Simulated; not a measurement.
## TiSe2: convergence with smearing width

TiSe2:

```
Se Ti
1.0
     3.53600    0.00000    0.00000
    -1.76800    3.06227    0.00000
     0.00000    0.00000    6.00400
Se Ti
2 1
Direct
  0.66667 0.33333 0.74480
  0.33333 0.66667 0.25520
  0.00000 0.00000 0.00000
```

```yaml
Program: an electronic-structure code
Task: convergence study
Functional: PBE
Potentials_or_basis: JTH PAW
Cutoff: "1230 eV (not typed: the program's choice for these potentials)"
k_mesh: 7 × 7 × 4
Occupations: fermi-dirac, width 0.3 eV
Spin: no spin polarisation
```

These are the settings of the first run; the series varies smearing width, with any setting tied to it.

Hardware: 2 threads of AMD EPYC 9R14 (Zen 4), on a shared host.

| smearing width | energy less the tightest run, at zero smearing (meV/atom) | pressure (GPa) | largest force (eV/Å) | SCF cycles | CPU time (s) | peak memory (GiB) |
| --- | --- | --- | --- | --- | --- | --- |
| 0.3 eV | 9.30 | 1.92 | 0.149 | 9 | 4.2 | 0.64 |
| 0.2 eV | 1.41 | 1.64 | 0.111 | 9 | 4.6 | 0.61 |
| 0.15 eV | -0.26 | 1.57 | 0.098 | 8 | 4.6 | 0.63 |
| 0.1 eV | -0.60 | 1.52 | 0.092 | 9 | 4.2 | 0.63 |
| 0.05 eV | -0.19 | 1.49 | 0.094 | 9 | 4.4 | 0.62 |
| 0.025 eV | -0.15 | 1.49 | 0.095 | 9 | 5.2 | 0.64 |
| 0.01 eV | -0.05 | 1.48 | 0.096 | 9 | 4.3 | 0.63 |
| 0.005 eV | 0.00 | 1.47 | 0.096 | 9 | 4.8 | 0.63 |

Against the tightest run, the energy stays within 1 meV/atom from 0.15 eV on; the pressure stays within 0.1 GPa from 0.15 eV on; the largest force stays within 0.005 eV/Å from 0.15 eV on. Narrower smearing needs a denser k mesh, so at a fixed mesh the narrowest width isn't the most accurate. The tightest run that finished is the yardstick and may itself not be fully converged.

Caveat, for the tightest run too: this functional lacks dispersion, which binds the layers, so the pressure and a relaxed spacing across them are unreliable.
